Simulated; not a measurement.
A 4-atom cell of MgTe (P6_3/mmc) from a materials database, relaxed with r2SCAN. Space group P6_3/mmc (No. 194), hexagonal; conventional cell a = 4.210 Å, c = 6.861 Å, 26.33 Å³ an atom. Mg has 6 Te at 2.98 Å; Te has 6 Mg at 2.98 Å.

The axes x, y and z are those of this cell:
```
CELL_PARAMETERS angstrom
4.21028 0.00000 0.00000
-2.10514 3.64621 0.00000
0.00000 0.00000 6.86091
ATOMIC_POSITIONS crystal
Mg 0.00000 0.00000 0.50000
Mg 0.00000 0.00000 0.00000
Te 0.33333 0.66667 0.25000
Te 0.66667 0.33333 0.75000
```

Unstrained: With PBE the valence top lies at Γ and the conduction bottom at K, 0.853 eV higher; the smallest vertical gap, at Γ, is 1.886 eV. The r2SCAN gap is indirect, 1.398 eV (Γ to K), below the direct gap of 2.719 eV at Γ. The HSE06 gap is indirect, 1.498 eV (Γ to K), below the direct gap of 2.720 eV at Γ. Meshes: PBE 12×12×4, r2SCAN 12×12×4, HSE06 6×6×4. Strains are changes of length per length. After each strain the atoms were relaxed again with r2SCAN within the symmetry that the strain leaves, so tilts or polar shifts that break it weren't tested; points keep the names that they have in the unstrained zone. Spin-unpolarised throughout; all numbers are computed.

Task: Estimate what uniaxial +3.65 % along x, other directions held does to the gap.

Result: PBE: the gap goes from 0.853 to 0.780 eV (-0.073 eV); the edges go from Γ → K to Γ → (0.323, 0.339, 0). r2SCAN: the gap goes from 1.398 to 1.324 eV (-0.074 eV); the edges go from Γ → K to Γ → (0.323, 0.339, 0). HSE06: the gap goes from 1.498 to 1.417 eV (-0.081 eV); the edges go from Γ → K to Γ → (0.323, 0.339, 0). The r2SCAN energy rises by 8.8 meV an atom.

Task: Estimate what isotropic -4.71 % on every length does to the gap.

Result: PBE: the gap goes from 0.853 to 0.830 eV (-0.023 eV). r2SCAN: the gap goes from 1.398 to 1.367 eV (-0.031 eV). HSE06: the gap goes from 1.498 to 1.482 eV (-0.016 eV). The r2SCAN energy rises by 95.2 meV an atom.

No spin-orbit coupling is included; it can move band edges with weight on the heavy atoms by tenths of an eV.

Where an edge lies off the special points, it is a point of the mesh or the k point where a search put PBE's edge or least direct gap, reused for the other functionals, whose own edges may lie a little apart.

Coordinates of k points refer to the reciprocal vectors of the primitive cell of the runs.

The meshes of the hybrids are coarse, so their gaps aren't converged to the digits shown.

Wall time of the runs with 4 atoms in the input: PBE single point (3 runs), 3.1 to 14 s each; r2SCAN single point (3 runs), 8 to 31 s each; HSE06 single point (3 runs), 78 s to 3.2 min each. They ran on 4 threads of Arm Neoverse N1 or Arm Neoverse V1. Launch command of the longest: `dft run input.yaml --threads 4 --pin off --max-ram 3686MiB --backend cpu --events-out ev --progress --plain --runs-dir out`. This isn't a like-for-like benchmark. The hosts were shared, so the times are rough. The program was a development build.
